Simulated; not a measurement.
Deforming HgSe

```xyz
2
Lattice="0.0000 3.0360 3.0360 3.0360 0.0000 3.0360 3.0360 3.0360 0.0000" Properties=species:S:1:pos:R:3 pbc="T T T"
Hg    0.0000    0.0000    0.0000
Se    4.5540    4.5540    4.5540
```

Atom numbers follow the list: Hg1, Se2.

The cell is COD entry 1538962, as deposited and not checked against the literature; nothing was relaxed.

Spin–orbit coupling is left out, though it moves levels of the heavy atoms by tenths of an eV or more.

Method: DFT, PBE, all-electron LAPW, scalar-relativistic.

Sampling and basis: a Γ-centred 9×9×9 k mesh, Fermi–Dirac smearing of 0.02 eV, basis error target 0.25 meV/atom, no spin polarisation.

The unchanged cell is at 4.91 GPa, so energy changes include a term −P ΔV where the volume moves.

In a metal, stresses and small energies carry noise from the k mesh.

x, y and z are the Cartesian axes of the cell as listed; fractional coordinates follow a strain, and an engineering shear is twice the off-diagonal strain component.

Q: With this change (xy engineering shear strain of -2 %), what becomes of the energy and stress and forces?

A: Energy change +2 meV/atom; stress change (xx, yy, zz, yz, xz, xy) 0.04, 0.04, 0.03, 0.00, 0.00, 1.00 GPa, compression positive; change of the force on Se2 (0.000, 0.000, -0.135) eV/Å.

Q: With this change (x and y strained by -1.5 %, z held), what becomes of the energy and stress?

A: Energy change +31 meV/atom; stress change (xx, yy, zz, yz, xz, xy) 2.17, 2.17, 2.06, 0.00, 0.00, 0.00 GPa, compression positive.

Q: With this change (atom 1 (Hg) moved by (0.0566, 0.0566, 0.0000) Å), what becomes of the energy and stress and forces?

A: Energy change +6 meV/atom; stress change (xx, yy, zz, yz, xz, xy) 0.10, 0.10, 0.20, -1.10, -1.10, 0.19 GPa, compression positive; change of the force on Hg1 (-0.227, -0.227, 0.056) eV/Å.

Q: What force constant does this one finite step give for Hg1 along its displacement (all its periodic images move with it)?

A: k = −ΔF·u/|u|² = 4.01 eV/Å², so the force pulls the atom back.

Cost: 4 timed runs behind this (inputs of 2 atoms) took 40 s to 4.2 min of wall time each, on one thread of Arm Neoverse V1 (where recorded). Launch command: `dft run input.yaml --threads 1 --pin off --max-ram 2048MiB --backend cpu --events-out ev --progress --plain --runs-dir out`. Some hosts were shared, so the times are rough. The program was a development build.
